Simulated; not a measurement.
# ZrN, space group P6_3/mmc: a convergence test of the k-point mesh

Program: an electronic-structure code through its Python package.

Contents of `zrn.cif`:
```cif
data_ZrN
_cell_length_a 3.187246
_cell_length_b 3.187246
_cell_length_c 5.490171
_cell_angle_alpha 90.00000
_cell_angle_beta 90.00000
_cell_angle_gamma 120.00000
_symmetry_space_group_name_H-M 'P 1'
_symmetry_Int_Tables_number 1
loop_
_symmetry_equiv_pos_as_xyz
'x, y, z'
loop_
_atom_site_label
_atom_site_type_symbol
_atom_site_fract_x
_atom_site_fract_y
_atom_site_fract_z
Zr1 Zr    0.333333    0.666667    0.250000
Zr2 Zr    0.666667    0.333333    0.750000
N3 N    0.000000    0.000000    0.000000
N4 N    0.000000    0.000000    0.500000
```

`kconv_zrn.py`
```python
"""Convergence of ZrN with the k-point mesh."""

import warnings

import dft as az
from ase.io import read


def main() -> None:
    warnings.simplefilter("ignore", az.DeckWarning)

    atoms = read("zrn.cif")
    zrn = az.Crystal.from_ase(atoms)

    model = (
        zrn.calculation()
        .functional("lda")
        .pseudopotentials("paw")
        .basis(550)
        .occupations(az.OccupationsMethod.FERMI_DIRAC, width=0.1)
    )

    rows = []
    for value in [(3, 3, 2), (4, 4, 2), (5, 5, 3), (6, 6, 4), (8, 8, 4), (10, 10, 5)]:
        rep = model.kpoints(mesh=value).run().report
        rows.append((value, rep["free_energy_ev"] / len(rep["lattice"]["sites"]), rep["n_iterations"], rep["n_kpoints"]))

    print("        mesh   F/atom (eV)    iterations      k-points")
    for row in rows:
        print(f"{str(row[0]):>12s}  {row[1]:12.5f}  {row[2]:12d}  {row[3]:12d}")

    # differences from the last row
    for row in rows[:-1]:
        shift = 1000 * (row[1] - rows[-1][1])
        print(f"{row[0]}: {shift:+.2f} meV/atom" + ("  (within 2 meV)" if abs(shift) < 2 else ""))


if __name__ == "__main__":
    main()
```

`python kconv_zrn.py` gives:
```text
        mesh   F/atom (eV)    iterations      k-points
   (3, 3, 2)   -2227.53114             6             6
   (4, 4, 2)   -2227.55363             6             8
   (5, 5, 3)   -2227.62409             6            10
   (6, 6, 4)   -2227.60979             7            21
   (8, 8, 4)   -2227.60896             6            30
 (10, 10, 5)   -2227.61225             7            42
(3, 3, 2): +81.11 meV/atom
(4, 4, 2): +58.63 meV/atom
(5, 5, 3): -11.84 meV/atom
(6, 6, 4): +2.47 meV/atom
(8, 8, 4): +3.30 meV/atom
```

Caveats:
- No spin polarisation was allowed.
- This cell is a computed structure, which may not be the phase found in nature.
- Shifts are counted from the finest mesh, which is itself no proven limit.
- Hardware and time: 10 s on 1 thread of Arm Neoverse V1, with other jobs on the host, peak memory 0.46 GiB.
